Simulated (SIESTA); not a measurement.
CuO (Tenorite) in SIESTA: the effect of functional

The system is CuO (Tenorite).

```
CELL_PARAMETERS angstrom
2.34465 -1.71340 0.00000
2.34465 1.71340 0.00000
-0.86055 0.00000 5.05944
ATOMIC_POSITIONS crystal
Cu 0.49680 0.00320 0.50000
Cu 0.00320 0.49680 0.00000
O 0.40560 0.57140 0.75370
O 0.57140 0.40560 0.25370
```

Alike in all runs:

```yaml
Program: SIESTA 5.4.2
Task: band structure
Basis: DZP (energy shift 0.003 Ry; two zetas on semicore shells)
Grid_cutoff: 800 Ry
Energy_shift: 0.003 Ry
k_mesh: 10 × 10 × 5
Occupations: fermi-dirac, width 0.05 eV
Spin: no spin polarisation
```

| functional | potentials or basis | pressure (GPa) | largest force (eV/Å) |
| --- | --- | --- | --- |
| AM05 | PseudoDojo 0.4 standard (PBEsol files) | -1.2 | 0.77 |
| BLYP | PseudoDojo 0.4 standard (PBE files) | 13.6 | 0.86 |
| vdW-DF-cx | PseudoDojo 0.4 standard (PBE files) | ? | ? |

What does the run with functional vdW-DF-cx give?

Pressure 0.9 GPa; largest force 0.81 eV/Å.

Caveats: short orbitals over semicore shells can move pressures by several GPa; the potentials were made for another functional, which shifts forces and pressure; the basis of atomic orbitals isn't converged, which shifts pressures, moduli and gaps; the run has no spin polarisation.

Wall time of the runs with 4 atoms in the input: AM05 band structure, 2.6 min; BLYP band structure, 2.9 min; vdW-DF-cx band structure, 4.3 min. They ran on one thread of Intel Xeon at 2.5 GHz (Skylake/Cascade Lake). Launch command: `siesta < CuO.fdf > CuO.out 2>&1`. Each time covers all that its run computed. The hosts were shared, so the times are rough.
